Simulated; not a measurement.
Sr2SnO4 (I4/mmm) at 3 levels of theory

One geometry, relaxed with PBE; plane waves with PAW potentials, scalar-relativistic. No spin polarisation. Gaps are the least over mesh and band path; pressure is positive in compression.

```cif
data_structure
_symmetry_space_group_name_H-M 'P 1'
_symmetry_Int_Tables_number 1
_cell_length_a 6.9689
_cell_length_b 6.9689
_cell_length_c 6.9689
_cell_angle_alpha 145.661
_cell_angle_beta 145.661
_cell_angle_gamma 49.351
_cell_volume 107.20
loop_
_atom_site_label
_atom_site_type_symbol
_atom_site_fract_x
_atom_site_fract_y
_atom_site_fract_z
_atom_site_occupancy
Sr1 Sr 0.35381 0.35381 0.00000 1
Sr2 Sr 0.64619 0.64619 0.00000 1
Sn1 Sn 0.00000 0.00000 0.00000 1
O1 O 0.16420 0.16420 0.00000 1
O2 O 0.83580 0.83580 0.00000 1
O3 O 0.00000 0.50000 0.50000 1
O4 O 0.50000 0.00000 0.50000 1
```

```tsv
level	cutoff (eV)	k mesh	gap (eV)	pressure (GPa)
PBE	420	8×8×8	2.61	0.0
r2SCAN	500	8×8×8	3.23	-4.0
LDA	420	8×8×8	2.46	-8.3
```

It was relaxed from a cell as deposited in COD.

Wall-clock times with 7 atoms in the input, where recorded: PBE cell relaxation, 69 s; LDA single point, 2 min; PBE single point, 2.3 min; r2SCAN single point, 2.6 min. They ran on one thread of Intel Xeon at 2.7 GHz. This isn't a like-for-like benchmark. The hosts were shared, so the times are rough. The program was a development build.
